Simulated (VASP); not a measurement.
A run of VASP 6.6.1 is set up as follows.

Contents of INCAR:

```
ALGO = Normal
EDIFF = 1E-6
ENCUT = 520
GGA = PE
ISIF = 2
ISMEAR = 0
LASPH = T
LCHARG = F
LREAL = F
LWAVE = F
NBANDS = 36
NELM = 100
PREC = Accurate
SIGMA = 0.1
```

File KPOINTS:

```
k-points
0
Gamma
  3 3 3
```

The input POSCAR:

```
SbI3
1.0
    3.7751123900      2.1795620900      7.1295981400
   -3.7751123900      2.1795620900      7.1295981400
    0.0000000000     -4.3591241800      7.1295981400
Sb I
2 6
Direct
    0.8323593100      0.8323593100      0.8323593100
    0.1676406600      0.1676406600      0.1676406600
    0.2395131400      0.9298446200      0.5792190400
    0.9298446200      0.5792190400      0.2395131400
    0.5792190400      0.2395131400      0.9298446200
    0.7604868400      0.0701553600      0.4207809600
    0.0701553600      0.4207809600      0.7604868400
    0.4207809600      0.7604868400      0.0701553600
```

Potentials or basis: VASP PAW PBE potentials, release 64 (Sb, I).

Command:

```bash
$ cat potpaw_PBE.64/Sb/POTCAR potpaw_PBE.64/I/POTCAR > POTCAR
$ mpirun -np 1 vasp_std > vasp.out
```

(1) Estimate the pressure.

(2) Estimate the band gap on the k mesh.

## Answers

(1) 0.6 GPa.

(2) 2.13 eV, direct.

Caveat: spin-orbit coupling is left out, which moves the levels of the heavy elements; an odd mesh through Γ misses points on the zone boundary, where band edges often lie.

The PBE single point behind this (8 atoms in its input) took 58 s of wall time on one MPI rank of AMD EPYC 9R45 (Zen 5). The host was shared with other jobs.
